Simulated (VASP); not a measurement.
Here is a VASP 6.6.1 calculation.

The input INCAR:

```
PREC = Accurate
ENCUT = 600
EDIFF = 1E-6
ISMEAR = -1
SIGMA = 0.05
LREAL = False
LASPH = True
NELM = 80
ALGO = Normal
ISIF = 2
LWAVE = False
LCHARG = False
LMAXMIX = 4
GGA = PE
```

KPOINTS

```
Automatic mesh
0
Gamma
  7 10 10
```

The input POSCAR:

```
TiSi
1.0
    3.7989490000      0.0000000000      0.0000000000
    0.0000000000      1.8066970000      2.1394810000
    0.0000000000     -1.8066970000      2.1394810000
Ti Si
1 1
Direct
    0.0000000000      0.0448360000      0.0448360000
    0.5000000000      0.5566640000      0.5566640000
```

File KPOINTS_OPT:

```
path GXSRAZGYX1A1TY,ZT
20
line-mode
reciprocal
 0.0000000000  0.0000000000  0.0000000000  G
 0.0000000000  0.4282763720 -0.4282763720  X

 0.0000000000  0.4282763720 -0.4282763720  X
 0.0000000000  0.0000000000 -0.5000000000  S

 0.0000000000  0.0000000000 -0.5000000000  S
-0.5000000000  0.0000000000 -0.5000000000  R

-0.5000000000  0.0000000000 -0.5000000000  R
-0.5000000000  0.4282763720 -0.4282763720  A

-0.5000000000  0.4282763720 -0.4282763720  A
-0.5000000000  0.0000000000  0.0000000000  Z

-0.5000000000  0.0000000000  0.0000000000  Z
 0.0000000000  0.0000000000  0.0000000000  G

 0.0000000000  0.0000000000  0.0000000000  G
 0.0000000000 -0.5000000000 -0.5000000000  Y

 0.0000000000 -0.5000000000 -0.5000000000  Y
 0.0000000000 -0.4282763720 -0.5717236280  X1

 0.0000000000 -0.4282763720 -0.5717236280  X1
-0.5000000000 -0.4282763720 -0.5717236280  A1

-0.5000000000 -0.4282763720 -0.5717236280  A1
-0.5000000000 -0.5000000000 -0.5000000000  T

-0.5000000000 -0.5000000000 -0.5000000000  T
 0.0000000000 -0.5000000000 -0.5000000000  Y

-0.5000000000  0.0000000000  0.0000000000  Z
-0.5000000000 -0.5000000000 -0.5000000000  T
```

Potentials or basis: VASP PAW PBE potentials, release 64 (Ti_sv, Si).

Launch:

```console
$ cat potpaw_PBE.64/Ti_sv/POTCAR potpaw_PBE.64/Si/POTCAR > POTCAR
$ mpirun -np 1 vasp_std > vasp.out
```

Question: What does it give for the largest force?

Answer: 0.045 eV/Å.

Question: Estimate the pressure.

Answer: -0.2 GPa.

Question: What does it give for the band gap along the path?

Answer: None (metal or under the smearing width).

Forces on the atoms (eV/Å):
```
Ti   0.000  0.000  0.045
Si   0.000  0.000 -0.045
```

Time and hardware: the PBE band structure behind this (2 atoms in its input) needed 51 s (wall time) on one MPI rank of Intel Xeon Platinum 8488C (Sapphire Rapids). The host was shared with other jobs, which can slow a run.
